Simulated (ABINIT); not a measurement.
Crystal: CsI.

```
Cs I
1.0
     4.56670    0.00000    0.00000
     0.00000    4.56670    0.00000
     0.00000    0.00000    4.56670
Cs I
1 1
Direct
  0.00000 0.00000 0.00000
  0.50000 0.50000 0.50000
```

Base run:

```yaml
Program: ABINIT 10.8.3 (patched build)
Functional: r2SCAN
Potentials_or_basis: unnamed-code PAW PBE default generated set, frozen core
Cutoff: 490 eV
k_mesh: 6 × 6 × 6
Occupations: fermi-dirac, width 0.05 eV
Spin: no spin polarisation
```

Its results: band gap on the k mesh 4.62 eV, indirect (least direct gap 4.70 eV); pressure 0.4 GPa.

The run is repeated on the same cell with these changes: potentials or basis from unnamed-code PAW PBE default generated set, frozen core to PseudoDojo NC SR PBE v0.4.1 standard; cutoff from 490 eV to 1143 eV; valence electrons from 26 to 16. What comes out?

Band gap on the k mesh 4.41 eV, indirect (least direct gap 4.50 eV); pressure 0.1 GPa.

Caveats: spin-orbit coupling is left out, which moves the levels of the heavy elements; the PAW data sets were made with another functional, which shifts forces and pressure a little (some runs); a meta-GGA on potentials with a model core is unreliable (some runs); the potentials were made for another functional, which shifts forces and pressure (some runs).

Timing: of two timed runs behind this (r2SCAN band structure; inputs of 2 atoms), the shorter took 80 s of wall time and the longer 6.7 min, on 4 MPI ranks of Arm Neoverse V2. Launch command: `mpirun --bind-to none -np 4 abinit run.abi > log 2>&1`. The hosts were shared, so the times are rough.
